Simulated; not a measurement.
The cell is COD entry 2300553, as deposited and not checked against the literature; nothing was relaxed.

Input and log of a run on ThP: DFT, PBE, all-electron LAPW, scalar-relativistic.

Command: `dft run input.yaml --threads 1 --pin off --max-ram 2048MiB --backend cpu --events-out ev --progress --plain --runs-dir out` The run took 24 s on 1 thread of Intel(R) Xeon(R) Platinum 8488C (Sapphire Rapids), with other jobs on the host, peak memory 0.45 GiB.

```yaml
crystal:
  lattice:
    - [0.0, 2.9135, 2.9135]
    - [2.9135, 0.0, 2.9135]
    - [2.9135, 2.9135, 0.0]
  atoms:
    - { symbol: Th, position: [0.0, 0.0, 0.0] }
    - { symbol: P, position: [0.5, 0.5, 0.5] }
kpoints:
  mp_grid: { grid: [12, 12, 12] }
  band_path:
    path:
      - [0.0, 0.0, 0.0]
      - [0.5, 0.0, 0.5]
      - [0.625, 0.25, 0.625]
      - [0.375, 0.375, 0.75]
      - [0.0, 0.0, 0.0]
      - [0.5, 0.5, 0.5]
      - [0.5, 0.25, 0.75]
      - [0.5, 0.0, 0.5]
    npoints: 14
scf:
  occupations: { method: fermi_dirac, width: 0.03 }
hamiltonian:
  xc: pbe
  pseudopotentials: { kind: all_electron, lapw: { basis_error: 0.00025 } }
output:
  forces: true
  stress: true
  eigenvalues: true
  fatbands: true
  populations: true
  dos: { projected: true, de: 0.2, e_range: [-14, 8] }
```

What the program printed:

```
Th: projections on atomic orbitals take those of the free atom 1s2 2s2 2p6 3s2 3p6 3d10 4s2 4p6 4d10 4f14 5s2 5p6 5d10 5f0 6s2 6p6 6d2 7s2, of charge +0.00 (hamiltonian.pseudopotentials.projection_atoms)
P: projections on atomic orbitals take those of the free atom 1s2 2s2 2p6 3s2 3p3, of charge +0.00 (hamiltonian.pseudopotentials.projection_atoms)
LAPW: plane waves up to 7.107 Å⁻¹, error target 2.5e-4 eV per atom; small_component_spin mean_spin; P in spheres of 1.303 Å, 13 of its electrons in bands, Dirac shells []; Th in spheres of 1.611 Å, 30 of its electrons in bands, Dirac shells []
Engine: dft
Pseudopotentials: kind: all_electron
Pseudopotential: Th, LAPW, valence charge 30, Koelling and Harmon's equation, gaussian nucleus
Pseudopotential: P, LAPW, valence charge 13, Koelling and Harmon's equation, gaussian nucleus
Functional definition: PBE
  parameter kappa = 0.804
  parameter beta = 0.06672455060314922
  exchange = pbe_x(kappa = kappa, mu = beta*pi^2/3)
  correlation = pbe_c(beta = beta)
Crystal: 2 atoms, lattice volume = 49.462 Å³
Basis set: ecut = 192.465175363464 eV, 307 PW (Γ), exchange–correlation at level 2
Bands: 26, of which v1, the nominal top of the filled ones, is band 22 counted from 1 (21 counted from 0)
Symmetry: 48 space group operations
Space group: Fm-3m (ITA 225), of the structure as read, at distance tolerance 3.7e-5 Å
k-points: 72 of 1728
Non-local potential: Th, projectors of the file, none
Non-local potential: P, projectors of the file, none
Initial density: superposition of atomic densities (chi_scale 0.1, normalization cell, long waves kept (reshape's long-wave potential 0.00 eV rms))
Initial wavefunctions: plane waves of lowest kinetic energy (no species holds an atomic orbital)
Functional: x = pbe(κ = 0.804, μ = 0.2195149727645171), c = pbe(β = 0.06672455060314922)
iter 1 solved again at ethr=2.15e-3 eV; its pass at ethr=1.00e-1 eV (dr2=9.26e-1 eV) is discarded
SCF iter   1: F=—  HF=-728615.158134 eV  |F-HF|=—  |Δ(HF+E_count)|=         —  Δρ=2.97e-2  dr2=9.26e-1  ethr=2.15e-3  ⟨swp⟩=2.0  Hψ=12242  notcnv=0
preconditioner: auto → Kerker (q_TF=auto, 2.665 Å⁻¹)  [metal: Δε(μ)=0.009 eV  Ē_g=11.412 eV  σ=0.030 eV  W_gap=0.08  n_scr=14 (ndim 8)  ℏωp=20.4 eV  f_vac=0.000  D(μ)=1.10/eV (n_scr^D=8)]
SCF iter   2: F=—  HF=-728614.986551 eV  |F-HF|=—  |Δ(HF+E_count)|=   1.72e-1  Δρ=1.90e-2  dr2=3.93e-1  ethr=2.15e-3  ⟨swp⟩=2.0  Hψ=6154  notcnv=0
SCF iter   3: F=—  HF=-728614.923353 eV  |F-HF|=—  |Δ(HF+E_count)|=   6.32e-2  Δρ=7.62e-3  dr2=6.57e-2  ethr=9.15e-4  ⟨swp⟩=2.0  Hψ=5588  notcnv=0
iter 4 solved again at ethr=1.18e-6 eV; its pass at ethr=1.53e-4 eV (dr2=5.06e-4 eV) is discarded
SCF iter   4: F=—  HF=-728614.921823 eV  |F-HF|=—  |Δ(HF+E_count)|=         —  Δρ=1.07e-3  dr2=4.96e-4  ethr=1.18e-6  ⟨swp⟩=2.8  Hψ=9853  notcnv=0
the basis was enlarged: its passes take 411.5 KiB over the memory plan, 1 of 1 planned eigensolver slots
SCF iter   5: F=—  HF=-728614.920486 eV  |F-HF|=—  |Δ(HF+E_count)|=   1.34e-3  Δρ=6.17e-4  dr2=1.41e-4  ethr=1.15e-6  ⟨swp⟩=2.9  Hψ=5977  notcnv=0
SCF iter   6: F=—  HF=-728614.920465 eV  |F-HF|=—  |Δ(HF+E_count)|=   2.06e-5  Δρ=3.13e-4  dr2=8.53e-5  ethr=3.29e-7  ⟨swp⟩=3.0  Hψ=5942  notcnv=0
SCF iter   7: F=—  HF=-728614.920460 eV  |F-HF|=—  |Δ(HF+E_count)|=   5.56e-6  Δρ=1.24e-4  dr2=1.15e-5  ethr=1.98e-7  ⟨swp⟩=2.2  Hψ=5693  notcnv=0
SCF iter   8: F=—  HF=-728614.920459 eV  |F-HF|=—  |Δ(HF+E_count)|=   8.52e-7  Δρ=4.24e-5  dr2=1.63e-6  ethr=2.67e-8  ⟨swp⟩=2.0  Hψ=5673  notcnv=0
SCF iter   9: F=—  HF=-728614.920459 eV  |F-HF|=—  |Δ(HF+E_count)|=   2.20e-8  Δρ=1.84e-5  dr2=2.93e-7  ethr=3.78e-9  ⟨swp⟩=2.1  Hψ=5678  notcnv=0
SCF iter  10: F=-728614.920459 eV  HF=-728614.920459 eV  |F-HF|=5.18e-8  |Δ(HF+E_count)|=   3.32e-8  Δρ=6.55e-6  dr2=4.67e-8  ethr=6.81e-10  ⟨swp⟩=2.4  Hψ=5703  notcnv=0
SCF 1 converged in 10 iterations: F = -728614.920459 eV  dr2 = 4.67e-8
NSCF: frozen V_eff on 99 k-points
SCF converged after 10 iterations
Free energy (F): -728614.920459 eV
Harris-Foulkes:  -728614.920459 eV  (|F-HF|=5.18e-8)
Internal energy: -728614.917309 eV  (E = F + TS)
E sigma→0 (E₀):  -728614.918884 eV
Entropy (-TS):   -0.003150 eV (-1.575 meV/atom)
Fermi energy:    17.103958 eV
--- Per-component energies (eV) ---
  E_band       = -3024.741096
  E_kinetic    = 868232.548712
  E_xc         = -13071.432239
  E_electrostatic = -1583776.033783  (all electrons and nuclei)
  E_smearing   = -0.003150  (= −TS)
  E_closure    = 0.000000  (closes the sum)
  E_atoms      = -728599.206907  (free atoms, spherical and without spin; not in F)
  Σ components = -728614.920459   (vs F -728614.920459, Δ=0.00e0)
  Basis errors (estimates in eV, not in F): energy 1.4e-4 per atom: plane waves 1.3e-4 (7.1e-5 summed), levels above the bands 3.2e-22, relativity 3.1e-8, radial functions 1.2e-5, core shells 9.3e-8; eigenvalues (radial functions only) 5.3e-7; not estimated: angular momenta, meshes, grids; target (lapw.basis_error) 2.5e-4; muffin-tin radii P 1.303 Å, Th 1.611 Å
--- Forces (eV/Å), atoms counted from 1 ---
  atom   1  Th    -0.00000000    -0.00000000     0.00000000
  atom   2  P      0.00000000     0.00000000    -0.00000000
  max |Σ_I F_I| component: 9.20e-31 eV/Å
--- Stress (GPa, compression-positive) ---
        1.800753       0.000000      -0.000000
        0.000000       1.800753       0.000000
       -0.000000       0.000000       1.800753
  P = ⅓ Tr σ = 1.8008 GPa (18.008 kbar)
--- Band table (eV; the first three rows and the last of 72) ---
  k-point 0: bands = ["-258.5295", "-166.3190", "-166.3190", "-166.3190", "-150.6635", "-101.1347", "-101.1347", "-101.1347", "-66.9193", "-66.9193", "-66.9193", "-66.9161", "-66.9161", "-22.4549", "-0.1515", "-0.1515", "-0.1515", "6.0011", "15.4039", "15.4039", "15.4039", "17.2499", "17.2499", "17.2499", "18.3279", "18.3733"]
  k-point 1: bands = ["-258.5295", "-166.3190", "-166.3190", "-166.3190", "-150.6635", "-101.1347", "-101.1347", "-101.1347", "-66.9192", "-66.9192", "-66.9192", "-66.9161", "-66.9161", "-22.4520", "-0.2375", "-0.1571", "-0.1571", "6.1491", "15.0566", "15.2006", "15.2006", "17.1725", "17.3507", "17.3507", "18.5563", "18.5563"]
  k-point 2: bands = ["-258.5295", "-166.3190", "-166.3190", "-166.3190", "-150.6635", "-101.1347", "-101.1347", "-101.1347", "-66.9192", "-66.9192", "-66.9192", "-66.9161", "-66.9161", "-22.4443", "-0.4573", "-0.1721", "-0.1721", "6.5472", "14.2886", "14.7619", "14.7619", "17.1125", "17.6158", "17.6158", "18.9078", "18.9078"]
  k-point 71: bands = ["-258.5295", "-166.3190", "-166.3190", "-166.3190", "-150.6635", "-101.1347", "-101.1347", "-101.1347", "-66.9192", "-66.9192", "-66.9192", "-66.9161", "-66.9161", "-22.3986", "-0.7065", "-0.7065", "-0.5498", "7.1930", "13.5012", "14.8407", "14.8407", "17.6645", "17.6645", "19.2200", "19.2200", "19.3339"]
--- Löwdin populations: 2 sites ---
  site symbol       q [e]
     0     Th     89.7412
     1      P     15.2079
  spilling = 0.000485 (of n_electrons = 105.000000)
```
